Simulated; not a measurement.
Input and command of a plane-wave DFT calculation:

```yaml
crystal:
  lattice:
    - [3.9257398753, 0.0, 0.0]
    - [0.0, 3.9257398753, 0.0]
    - [0.0, 0.0, 8.8671516647]
  atoms:
    - { symbol: Bi, position: [0.0, 0.5, 0.1434795123] }
    - { symbol: Bi, position: [0.5, 0.0, 0.8565204877] }
    - { symbol: Br, position: [0.0, 0.5, 0.6733872827] }
    - { symbol: Br, position: [0.5, 0.0, 0.3266127173] }
    - { symbol: O, position: [0.0, 0.0, 0.0] }
    - { symbol: O, position: [0.5, 0.5, 0.0] }
basis:
  ecutwfc: 500
kpoints:
  mp_grid: { grid: [6, 6, 4] }
hamiltonian:
  xc: r2scan
scf:
  occupations: { method: gaussian, width: 0.02 }
output:
  forces: true
  stress: true
  eigenvalues: true
  write_density: true
  write_potential: true
  elf: true
  volumetric_format: npy
relax:
  adjacent_minimum: "off"
  f_tol: 0.008
  max_steps: 40
```

```bash
dft run input.yaml --threads 1 --pin off --max-ram 2560MiB --backend cpu --events-out ev --progress --plain --runs-dir out
```

Processor: Arm Neoverse V2, 1 thread, on a host shared with other jobs.

**Question.** Estimate time, memory and problem size.

**Answer.** About 91 s on 1 thread of Arm Neoverse V2, with other jobs on the host, peak memory 0.78 GiB. It solves 34 bands at 30 k points (the mesh reduced by symmetry) with about 3449 plane waves, in 28 SCF iterations over 4 ionic steps.
